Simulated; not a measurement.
²⁰⁹Bi nuclear quadrupole resonance in BiPO4

Cell: an entry of the Crystallography Open Database (COD; perhaps a calculated or model structure) whose atoms were relaxed with PBE, the cell held.

Space group P2_1/m (No. 11); a = 4.7023, b = 7.0674, c = 4.8807 Å, β = 96.30°.

| site | Wyckoff | site symmetry | x | y | z |
| --- | --- | --- | --- | --- | --- |
| Bi | 2e | m | 0.1575 | 0.7500 | 0.1361 |
| P | 2e | m | 0.3205 | 0.2500 | 0.3703 |
| O5 | 2e | m | 0.2595 | 0.2500 | 0.6777 |
| O7 | 2e | m | 0.3508 | 0.7500 | 0.6221 |
| O9 | 4f | 1 | 0.1807 | 0.4211 | 0.2063 |

One atom of each set is listed.

All values are calculated (DFT, PBE, plane waves and PAW, scalar-relativistic, 420 eV cutoff, Γ-centred 5×3×5 k-points, Fermi–Dirac smearing 0.02 eV), not measured.

²⁰⁹Bi: I = 9/2, Q = -516.0 mb (year-2017 value). Static lattice, zero field.

(1) The simulated lines lie at 9.62, 9.89, 15.1, 19.5, 20.5 MHz. What are |C_Q|, η and |V_zz| at Bi?

Results:

(1) For I = 9/2 and η = 0 the lines are |C_Q|/24 times 1, 2, 3 and 4; η shifts the lowest up most. At large η the states mix, and weaker lines appear at sums of the main ones; lines under 5 % of the strongest are left out. Here |C_Q| = 125 MHz, η = 0.40 and |V_zz| = 10.00 × 10²¹ V/m². The calculation gives V_zz negative; the lines don't show the sign. The site has 8 O at 2.25–2.79 Å.

At this cell the principal stresses reach 5 GPa in size with PBE, which can matter for small gradients. Spin–orbit coupling is left out, which by the program's warning shifts gradients at and beside heavy atoms such as Bi by some per cent, and by up to a factor of two. Newer work puts Q(²⁰⁹Bi) near −420 mb, which would lower these couplings by about a fifth.

Cost: the run behind this (12 atoms in its input) needed 83 s of wall time on one thread of Arm Neoverse V1. The command was `dft run input.yaml --threads 1 --pin off --max-ram 2560MiB --backend cpu --events-out ev --progress --plain --runs-dir out`. The host was shared, so the time is rough. The program was a development build.
